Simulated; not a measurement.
# CdSe (F-43m): further runs, part 2 of 2

The steps go on from the part before.

**3. Band structure, revPBE**

The input, input.yaml:

```yaml
crystal:
  lattice:
    - [0.0, 3.0702711986, 3.0702711986]
    - [3.0702711986, 0.0, 3.0702711986]
    - [3.0702711986, 3.0702711986, 0.0]
  atoms:
    - { symbol: Cd, position: [0.0, 0.0, 0.0] }
    - { symbol: Se, position: [0.25, 0.25, 0.25] }
hamiltonian:
  xc: revpbe
  pseudopotentials: { kind: paw }
kpoints:
  mp_grid: { grid: [8, 8, 8] }
  band_path:
    path:
      - [[0.0, 0.0, 0.0], [0.5, 0.0, 0.5], [0.5, 0.25, 0.75], [0.375, 0.375, 0.75], [0.0, 0.0, 0.0], [0.5, 0.5, 0.5], [0.625, 0.25, 0.625], [0.5, 0.25, 0.75], [0.5, 0.5, 0.5], [0.375, 0.375, 0.75]]
      - [[0.625, 0.25, 0.625], [0.5, 0.0, 0.5]]
    npoints: 14
scf:
  occupations: { method: fermi_dirac, width: 0.05 }
  n_extra_bands: 6
output:
  forces: true
  stress: true
  eigenvalues: true
  fatbands: true
  write_density: true
  write_potential: true
  elf: true
  volumetric_format: npy
```

Potentials or basis: built-in PAW.

Started as:

```
$ dft run input.yaml --threads 2 --pin off --max-ram 5120MiB --backend cpu --events-out ev --progress --plain --runs-dir out
```

It took 8.5 s on 2 threads of Arm Neoverse V1, shared host; peak memory 0.38 GiB.

It converged, with:

| Quantity | Value |
| --- | --- |
| Free energy | -13734.9948 eV |
| Pressure | 2.7 GPa |
| Band gap on the k mesh | 0.68 eV, direct |
| Band gap along the path | 0.68 eV, direct |

Levels at the corners of the path, in eV from the valence-band top:
| point | band 16 | band 17 | band 18 | band 19 | band 20 | band 21 |
| --- | --- | --- | --- | --- | --- | --- |
| Γ | 0.00 | 0.00 | 0.00 | 0.68 | 6.00 | 6.00 |
| X | -3.91 | -1.74 | -1.74 | 3.34 | 3.81 | 9.11 |
| W | -3.82 | -2.10 | -2.06 | 4.95 | 5.34 | 6.52 |
| K | -3.85 | -2.36 | -1.42 | 3.82 | 5.17 | 8.34 |
| Γ | 0.00 | 0.00 | 0.00 | 0.68 | 6.00 | 6.00 |
| L | -4.17 | -0.70 | -0.70 | 2.46 | 6.51 | 6.51 |
| U | -3.85 | -2.36 | -1.42 | 3.82 | 5.17 | 8.34 |
| W | -3.82 | -2.10 | -2.06 | 4.95 | 5.34 | 6.52 |
| L | -4.17 | -0.70 | -0.70 | 2.46 | 6.51 | 6.51 |
| K | -3.85 | -2.36 | -1.42 | 3.82 | 5.17 | 8.34 |
| U | -3.85 | -2.36 | -1.42 | 3.82 | 5.17 | 8.34 |
| X | -3.91 | -1.74 | -1.74 | 3.34 | 3.81 | 9.11 |

Caveat: the PAW data sets come from PBE, with cores solved anew for the run's functional, which leaves a small shift of forces and pressure.

**4. Single point, BLYP, 27.21 Å³/atom (volume scaled by 0.94)**

The input, input.yaml:

```yaml
crystal:
  lattice:
    - [0.0, 3.0075950161, 3.0075950161]
    - [3.0075950161, 0.0, 3.0075950161]
    - [3.0075950161, 3.0075950161, 0.0]
  atoms:
    - { symbol: Cd, position: [0.0, 0.0, 0.0] }
    - { symbol: Se, position: [0.25, 0.25, 0.25] }
hamiltonian:
  xc: blyp
  pseudopotentials: { kind: paw }
kpoints:
  mp_grid: { grid: [8, 8, 8] }
scf:
  occupations: { method: fermi_dirac, width: 0.05 }
output:
  forces: true
  stress: true
  eigenvalues: true
```

Started as:

```
$ dft run input.yaml --threads 2 --pin off --max-ram 5120MiB --backend cpu --events-out ev --progress --plain --runs-dir out
```

It took 1.7 s on 2 threads of Arm Neoverse V1, shared host; peak memory 0.34 GiB.

It converged, with:

* Free energy: -13751.4527 eV
* Pressure: 8.0 GPa
* Band gap on the k mesh: 0.61 eV, direct

Caveat: the PAW data sets come from PBE, with cores solved anew for the run's functional, which leaves a small shift of forces and pressure.

**5. Single point, BLYP, 27.78 Å³/atom (volume scaled by 0.96)**

Edit input.yaml of step 4 so:

```diff
@@ -2,5 +2,5 @@
   lattice:
-    - [0.0, 3.0075950161, 3.0075950161]
-    - [3.0075950161, 0.0, 3.0075950161]
-    - [3.0075950161, 3.0075950161, 0.0]
+    - [0.0, 3.0287759606, 3.0287759606]
+    - [3.0287759606, 0.0, 3.0287759606]
+    - [3.0287759606, 3.0287759606, 0.0]
   atoms:
```

Started as:

```
$ dft run input.yaml --threads 2 --pin off --max-ram 5120MiB --backend cpu --events-out ev --progress --plain --runs-dir out
```

Run time: 1.7 s. Hardware: 2 threads of Arm Neoverse V1, shared host; peak memory 0.34 GiB.

It converged, with:

```
Free energy            : -13751.5049 eV
Pressure               : 6.5 GPa
Band gap on the k mesh : 0.57 eV, direct
```

Caveat: the PAW data sets come from PBE, with cores solved anew for the run's functional, which leaves a small shift of forces and pressure.

**6. Single point, BLYP, 28.36 Å³/atom (volume scaled by 0.98)**

Edit input.yaml of step 5 so:

```diff
@@ -2,5 +2,5 @@
   lattice:
-    - [0.0, 3.0287759606, 3.0287759606]
-    - [3.0287759606, 0.0, 3.0287759606]
-    - [3.0287759606, 3.0287759606, 0.0]
+    - [0.0, 3.0496647307, 3.0496647307]
+    - [3.0496647307, 0.0, 3.0496647307]
+    - [3.0496647307, 3.0496647307, 0.0]
   atoms:
```

Potentials or basis: built-in PAW.

Started as:

```
$ dft run input.yaml --threads 2 --pin off --max-ram 5120MiB --backend cpu --events-out ev --progress --plain --runs-dir out
```

It took 1.7 s on 2 threads of Arm Neoverse V1, shared host; peak memory 0.34 GiB.

It converged, with:

```
Free energy            : -13751.5471 eV
Pressure               : 5.2 GPa
Band gap on the k mesh : 0.52 eV, direct
```

Caveat: the PAW data sets come from PBE, with cores solved anew for the run's functional, which leaves a small shift of forces and pressure.

**7. Single point, BLYP, 28.94 Å³/atom**

Edit input.yaml of step 6 so:

```diff
@@ -2,5 +2,5 @@
   lattice:
-    - [0.0, 3.0496647307, 3.0496647307]
-    - [3.0496647307, 0.0, 3.0496647307]
-    - [3.0496647307, 3.0496647307, 0.0]
+    - [0.0, 3.0702711986, 3.0702711986]
+    - [3.0702711986, 0.0, 3.0702711986]
+    - [3.0702711986, 3.0702711986, 0.0]
   atoms:
@@ -19 +19,5 @@
   eigenvalues: true
+  write_density: true
+  write_potential: true
+  elf: true
+  volumetric_format: npy
```

Started as:

```
$ dft run input.yaml --threads 2 --pin off --max-ram 5120MiB --backend cpu --events-out ev --progress --plain --runs-dir out
```

Run time: 2.4 s. Hardware: 2 threads of Arm Neoverse V1, shared host; peak memory 0.35 GiB.

Results (log left out):

| Quantity | Value |
| --- | --- |
| Free energy | -13751.5802 eV |
| Pressure | 4.0 GPa |
| Band gap on the k mesh | 0.47 eV, direct |

Caveat: the PAW data sets come from PBE, with cores solved anew for the run's functional, which leaves a small shift of forces and pressure.

**8. Single point, BLYP, 29.52 Å³/atom (volume scaled by 1.02)**

The input, input.yaml:

```yaml
crystal:
  lattice:
    - [0.0, 3.090604713, 3.090604713]
    - [3.090604713, 0.0, 3.090604713]
    - [3.090604713, 3.090604713, 0.0]
  atoms:
    - { symbol: Cd, position: [0.0, 0.0, 0.0] }
    - { symbol: Se, position: [0.25, 0.25, 0.25] }
hamiltonian:
  xc: blyp
  pseudopotentials: { kind: paw }
kpoints:
  mp_grid: { grid: [8, 8, 8] }
scf:
  occupations: { method: fermi_dirac, width: 0.05 }
output:
  forces: true
  stress: true
  eigenvalues: true
```

Started as:

```
$ dft run input.yaml --threads 2 --pin off --max-ram 5120MiB --backend cpu --events-out ev --progress --plain --runs-dir out
```

Run time: 1.7 s. Hardware: 2 threads of Arm Neoverse V1, shared host; peak memory 0.34 GiB.

It converged, with:

* Free energy: -13751.6053 eV
* Pressure: 2.9 GPa
* Band gap on the k mesh: 0.43 eV, direct

Caveat: the PAW data sets come from PBE, with cores solved anew for the run's functional, which leaves a small shift of forces and pressure.

**9. Single point, BLYP, 30.10 Å³/atom (volume scaled by 1.04)**

Edit input.yaml of step 8 so:

```diff
@@ -2,5 +2,5 @@
   lattice:
-    - [0.0, 3.090604713, 3.090604713]
-    - [3.090604713, 0.0, 3.090604713]
-    - [3.090604713, 3.090604713, 0.0]
+    - [0.0, 3.1106741371, 3.1106741371]
+    - [3.1106741371, 0.0, 3.1106741371]
+    - [3.1106741371, 3.1106741371, 0.0]
   atoms:
```

Potentials or basis: built-in PAW.

Started as:

```
$ dft run input.yaml --threads 2 --pin off --max-ram 5120MiB --backend cpu --events-out ev --progress --plain --runs-dir out
```

Wall time 2 s (2 threads of Arm Neoverse V1, shared host); peak memory 0.34 GiB.

The run converged. Its results:

| Item | Value |
| --- | --- |
| Free energy | -13751.6229 eV |
| Pressure | 2.0 GPa |
| Band gap on the k mesh | 0.39 eV, direct |

Caveat: the PAW data sets come from PBE, with cores solved anew for the run's functional, which leaves a small shift of forces and pressure.

**10. Single point, BLYP, 30.68 Å³/atom (volume scaled by 1.06)**

Edit input.yaml of step 9 so:

```diff
@@ -2,5 +2,5 @@
   lattice:
-    - [0.0, 3.1106741371, 3.1106741371]
-    - [3.1106741371, 0.0, 3.1106741371]
-    - [3.1106741371, 3.1106741371, 0.0]
+    - [0.0, 3.1304878824, 3.1304878824]
+    - [3.1304878824, 0.0, 3.1304878824]
+    - [3.1304878824, 3.1304878824, 0.0]
   atoms:
```

Started as:

```
$ dft run input.yaml --threads 2 --pin off --max-ram 5120MiB --backend cpu --events-out ev --progress --plain --runs-dir out
```

It took 2 s on 2 threads of Arm Neoverse V1, shared host; peak memory 0.34 GiB.

It converged, with:

* Free energy: -13751.6340 eV
* Pressure: 1.1 GPa
* Band gap on the k mesh: 0.34 eV, direct

Caveat: the PAW data sets come from PBE, with cores solved anew for the run's functional, which leaves a small shift of forces and pressure.

**11. Equation of state, BLYP**

Potentials or basis: built-in PAW.

No new run: the results of the series are fitted here.

Results:

```yaml
Equilibrium_volume: "31.52 Å³/atom (rough: see the caveat)"
Bulk_modulus: 38 GPa (rough)
```

Energy against volume, from the lowest point:
| volume (Å³/atom) | energy (meV/atom) |
| --- | --- |
| 27.206 | 90.66 |
| 27.784 | 64.53 |
| 28.363 | 43.44 |
| 28.942 | 26.88 |
| 29.521 | 14.38 |
| 30.100 | 5.54 |
| 30.679 | 0.00 |

Caveat: the potentials were made for another functional, which shifts forces and pressure; the minimum lies near or beyond the end of the volumes run.

**12. Summary**

| task | level | k mesh | smearing | atoms under strain | points for each segment of the path | gap on the mesh (eV) | pressure (GPa) |
| --- | --- | --- | --- | --- | --- | --- | --- |
| elastic constants | PBEsol | 6 × 6 × 6 | fixed | relaxed | - | 0.42 | -1.4 |
| band structure | revPBE | 8 × 8 × 8 | fermi-dirac 0.05 eV | - | 14 | 0.68 | 2.7 |
| equation of state | BLYP | 8 × 8 × 8 | fermi-dirac 0.05 eV | - | - | - | - |

Alike in all rows: potentials or basis built-in PAW; no spin polarisation; cell as given; cutoff (eV) 420.

Caveats: the PAW data sets come from PBE, with cores solved anew for the run's functional, which leaves a small shift of forces and pressure (some runs); the potentials were made for another functional, which shifts forces and pressure (some runs); the minimum lies near or beyond the end of the volumes run (some runs).

Total energies depend on the potentials used, so only differences within one code and one set of settings carry meaning.
